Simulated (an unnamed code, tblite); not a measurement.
ZrO₂: GFN1-xTB, run from Python

These are simulated results from tblite 0.8.0, not measurements. The cell began as a measured structure and was relaxed with r2SCAN in plane waves (unnamed code). All runs are without spin polarisation.

It is monoclinic, P2_1/c (No. 14); conventional cell a = 5.154 Å, b = 5.226 Å, c = 5.331 Å, β = 99.4°, 11.80 Å³ an atom. Zr is surrounded by 7 O at 2.05–2.27 Å; O is surrounded by 4 Zr at 2.15–2.27 Å; O is surrounded by 3 Zr at 2.05–2.16 Å.

tblite solves periodic systems at the zone centre alone, so the script builds a cluster of 2×2×2 conventional cells (96 atoms), which folds in a coarse mesh of k points.

Input script:

```python
import json
from ase import Atoms
from ase.build import make_supercell
from ase.units import Bohr, GPa, Hartree
from tblite.interface import Calculator

atoms = Atoms(['Zr', 'Zr', 'Zr', 'Zr', 'O', 'O', 'O', 'O', 'O', 'O', 'O', 'O'],
              cell=[[5.153623, 0.0, -0.010849], [0.0, 5.226159, 0.0], [-0.859661, 0.0, 5.260776]],
              scaled_positions=[[0.276153, 0.042121, 0.20975], [0.723847, 0.542121, 0.29025], [0.723847, 0.957879, 0.79025], [0.276153, 0.457879, 0.70975], [0.449625, 0.757296, 0.477872], [0.550375, 0.257296, 0.022128], [0.550375, 0.242704, 0.522128], [0.449625, 0.742704, 0.977872], [0.068981, 0.333099, 0.344455], [0.931019, 0.833099, 0.155545], [0.931019, 0.666901, 0.655545], [0.068981, 0.166901, 0.844455]],
              pbc=True)
cluster = make_supercell(atoms, [[2, 0, 0], [0, 2, 0], [0, 0, 2]])
calc = Calculator('GFN1-xTB', cluster.numbers, cluster.positions / Bohr, lattice=cluster.cell[:] / Bohr, periodic=cluster.pbc)
calc.set('temperature', 0.02 / Hartree)
calc.set('max-iter', 150)
res = calc.singlepoint()
levels = res.get('orbital-energies') * Hartree
nv = round(res.get('orbital-occupations').sum() / 2)
cells = len(cluster) // len(atoms)
out = {'energy_per_cell': res.get('energy') * Hartree / cells, 'homo': levels[nv - 1], 'lumo': levels[nv],
       'stress': (-res.get('virial') * Hartree / cluster.get_volume() / GPa).tolist(), 'charges': res.get('charges')[:len(atoms)].tolist(), 'electrons': 2 * nv / cells}
json.dump(out, open('results.json', 'w'))
for key, value in out.items():
    print(key, value)
```

Command: `python run.py`.

Output:

```
------------------------------------------------------------
  cycle        total energy    energy error   density error
------------------------------------------------------------
      1     -242.7090457821  -2.4276566E+02   1.4178071E+00
      2      499.1851381144   7.4189418E+02   4.0981596E+00
      3     -295.7912362173  -7.9497637E+02   1.0207580E+00
      4     -328.4284071529  -3.2637171E+01   5.4179661E-01
      5     -344.9677389925  -1.6539332E+01   2.7969458E-01
      6     -349.4070045423  -4.4392655E+00   2.1185038E-02
      7     -349.4765315980  -6.9527056E-02   1.3738724E-02
      8     -349.4380092530   3.8522345E-02   3.4354764E-02
      9     -349.4504495181  -1.2440265E-02   2.5001530E-02
     10     -349.4787663730  -2.8316855E-02   6.0728986E-03
     11     -349.4810731157  -2.3067427E-03   7.5443652E-04
     12     -349.4810420995   3.1016213E-05   1.0355323E-03
     13     -349.4811066584  -6.4558911E-05   2.1656087E-04
     14     -349.4811093142  -2.6558104E-06   6.7396576E-05
     15     -349.4811095136  -1.9938568E-07   3.6095843E-05
     16     -349.4811095861  -7.2474961E-08   1.2678278E-05
------------------------------------------------------------

energy_per_cell -1188.7331726463865
homo -11.347794348237825
lumo -9.49196660467405
stress [[9.246523584824226, 4.498664198838393e-06, -0.6466859141085115], [4.4986641985002015e-06, 8.087022755687386, -4.191820091646155e-05], [-0.6466859141085116, -4.1918200916644576e-05, 11.116820390004996]]
charges [0.9399709436965267, 0.9400434838728928, 0.9400703984123033, 0.9400364599231255, -0.4746535312464448, -0.4746499974947114, -0.4746483018619274, -0.47465734087998035, -0.46537115004840524, -0.4653789025094137, -0.4653801515382687, -0.4653754654041249]
electrons 64.0
```

The cycle table is in hartree for the whole cluster, and the lines after it are in eV (the energy for one cell). The printed stress is in GPa and positive in compression, and the pressure is its mean diagonal.

GFN1-xTB gives a gap of 1.86 eV. On the same cell, plane-wave PBE (unnamed code, 6×6×6 k points and the special points) gives a gap of 3.66 eV and r2SCAN a gap of 4.15 eV; on shared hosts these took about 99 and 220 core-seconds on the 12-atom cell. Semilocal gaps usually lie below measured ones. xTB was fitted to molecules, so gaps, charges and pressures of solids can be far off, and the gap also depends on the size of the cluster.

The same script was run on cells scaled at fixed shape and fractional coordinates:

```tsv
volume (Å³/atom)	energy (meV/atom)	pressure (GPa, positive in compression)	gap (eV)
10.39	171.5	31.89	1.84
11.10	61.3	18.75	1.86
11.80	0.0	9.48	1.86
12.51	-25.8	2.78	1.84
13.22	-26.6	-2.16	1.82
```

A Birch-Murnaghan fit puts the minimum at 12.88 Å³/atom, 9.1 % above the given cell, with a bulk modulus of 86.7 GPa at fixed shape.

xTB was fitted mostly to molecules, and a small cluster samples few k points, so gaps, pressures and kinks along a curve can be far from a solid's.
